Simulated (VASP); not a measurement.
Runs of VASP 6.6.1 on SrMg2. Symmetry: P6_3/mmc, No. 194, hexagonal system. Conventional cell: a = 3.716 Å, b = 3.716 Å, c = 16.865 Å, α = 90.00°, β = 90.00°, γ = 120.00°. Around Sr (site symmetry -6m2) lie 6 Mg at 3.67 Å and 6 Sr at 3.72 Å. Around Mg (site symmetry 3m) lie 9 Mg at 3.28 to 3.72 Å and 3 Sr at 3.67 Å. The cell comes from a database or a generator and needn't be the stable form of this composition.

```tsv
task	level	cell	cutoff (eV)	smearing	gap on the mesh (eV)	pressure (GPa)	relaxed volume (Å³/atom)	largest force (eV/Å)
relaxation of cell and atoms	vdW-DF	relaxed	600	fermi-dirac 0.05 eV	none	0.0	35.56	-
relaxation of cell and atoms	optB86b-vdW	relaxed	600	fermi-dirac 0.05 eV	none	0.0	32.39	0.02
single point	PBE	as given	520	gaussian 0.013 eV	none	-0.3	-	(a)
relaxation of cell and atoms	vdW-DF-cx	relaxed	600	fermi-dirac 0.05 eV	none	0.0	(b)	-
```

Alike in all rows: potentials or basis VASP PAW PBE potentials, release 64 (Sr_sv, Mg); no spin polarisation; k mesh 8 × 8 × 2.

Problem. Estimate the missing entries.

Solution. (a) 0.06; (b) 32.19.

Caveats: the PAW data sets were made with another functional, which shifts forces and pressure a little (some runs).

A k mesh can miss the band edges, and the runs leave out spin-orbit coupling on Sr.

A gap of «none» marks a metal or a gap under the smearing width.

Wall-clock times with 6 atoms in the input: PBE single point, 61 s; vdW-DF cell relaxation, 22 min; optB86b-vdW cell relaxation, 24 min; vdW-DF-cx cell relaxation, 29 min. They ran on one MPI rank of Intel Xeon 6975P-C (Granite Rapids). Launch command: `mpirun -np 1 vasp_std > vasp.out`. The times give a sense of scale, and aren't a controlled comparison. The hosts were shared, so the times are rough.
